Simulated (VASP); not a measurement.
# MoSe₂: options of its dispersion term

MoSe₂, P6_3/mmc (no. 194), 6 atoms in the cell. PBE with TS; PAW potentials Mo_sv, Se (PBE set). VASP 6.6.1.

Wanted: energy within 2 meV/atom; pressure within 0.1 GPa.

POSCAR:
```
MoSe2
1.0
    3.2880000000      0.0000000000      0.0000000000
   -1.6440000000      2.8474915276      0.0000000000
    0.0000000000      0.0000000000     12.9000000000
Mo Se
2 4
Direct
    0.6666666667      0.3333333333      0.7500000000
    0.3333333333      0.6666666667      0.2500000000
    0.6666666667      0.3333333333      0.3750000000
    0.3333333333      0.6666666667      0.8750000000
    0.6666666667      0.3333333333      0.1250000000
    0.3333333333      0.6666666667      0.6250000000
```

## Inputs of the Tkatchenko-Scheffler term

| Inputs of the Tkatchenko-Scheffler term | Energy less reference (meV/atom) | Pressure (GPa) | SCF iterations | Time (s) |
|---|---|---|---|---|
| default | 0.0 | 5.49 | 15 | 34 |
| VDW_RADIUS = 15 | 7.3 | 5.61 | 15 | 36 |
| VDW_RADIUS = 100 | -0.2 | 5.49 | 15 | 34 |
| VDW_SR = 0.9 | -44.3 | 5.26 | 15 | 34 |
| VDW_D = 15.0 | -27.1 | 5.43 | 15 | 35 |

## Question

For each series: keep the first row unless others stay within half of the tolerance and take at least 30 % less time, and then take the fastest.

## Answer

- inputs of the Tkatchenko-Scheffler term: default

## The input

INCAR:
```
SYSTEM = MoSe2
  PREC = Accurate
  ENCUT = 520
  EDIFF = 1E-7
  ISMEAR = 0
  SIGMA = 0.02
  LREAL = .False.
  LASPH = .True.
  ALGO = Normal
  NELM = 100
  ISIF = 2
  LWAVE = .False.
  LCHARG = .False.
  IVDW = 2
```

KPOINTS:
```
k-points
0
Gamma
  7 7 2
```

Commands:
```
cat potpaw_PBE.64/Mo_sv/POTCAR potpaw_PBE.64/Se/POTCAR > POTCAR
mpirun -np 1 vasp_std > vasp.out
```

Limits: the k mesh, the cutoff and the smearing weren't tested, and some of these options change the model, not its accuracy.

The chosen input took VASP 6.6.1 34 s on 1 core (Intel Xeon 6975P-C (Granite Rapids)), a shared host.
